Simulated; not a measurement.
## MgTe: the effect of functional

The system is MgTe.

```
CELL_PARAMETERS angstrom
4.42773 0.00000 0.00000
-2.21386 3.83453 0.00000
0.00000 0.00000 7.18037
ATOMIC_POSITIONS crystal
Te 0.66667 0.33333 0.88500
Te 0.33333 0.66667 0.38500
Mg 0.66667 0.33333 0.50000
Mg 0.33333 0.66667 0.00000
```

The cell isn't the ideal one: volume scaled by 0.94.

Alike in all runs:

- Program: an electronic-structure code
- Task: single point
- Potentials or basis: all-electron LAPW, scalar-relativistic
- Basis error allowed: 0.002 eV/atom
- k mesh: 7 × 7 × 4
- Occupations: fermi-dirac, width 0.05 eV
- Spin: no spin polarisation

Question: One run gave: gap on the mesh 2.72 eV; pressure 4.0 GPa; largest force 0.26 eV/Å. Which functional did it use?
A. r2SCAN
B. PBEsol
C. LDA

Answer: B.

```tsv
functional	cutoff	gap on the mesh (eV)	pressure (GPa)	largest force (eV/Å)
LDA	204 eV (chosen from the basis error)	2.61	2.6	0.26
PBEsol	203 eV (chosen from the basis error)	2.72	4.0	0.26
r2SCAN	203 eV (chosen from the basis error)	3.52	4.8	0.28
```

Caveats: spin-orbit coupling is left out, which moves the levels of the heavy elements; an odd mesh through Γ misses points on the zone boundary, where band edges often lie.

Wall time of the runs with 4 atoms in the input: LDA single point, 19 s; PBEsol single point, 21 s; r2SCAN single point, 23 s. They ran on 2 threads of Arm Neoverse V1. Each time covers all that its run computed. The hosts were shared, and the program was a development build.
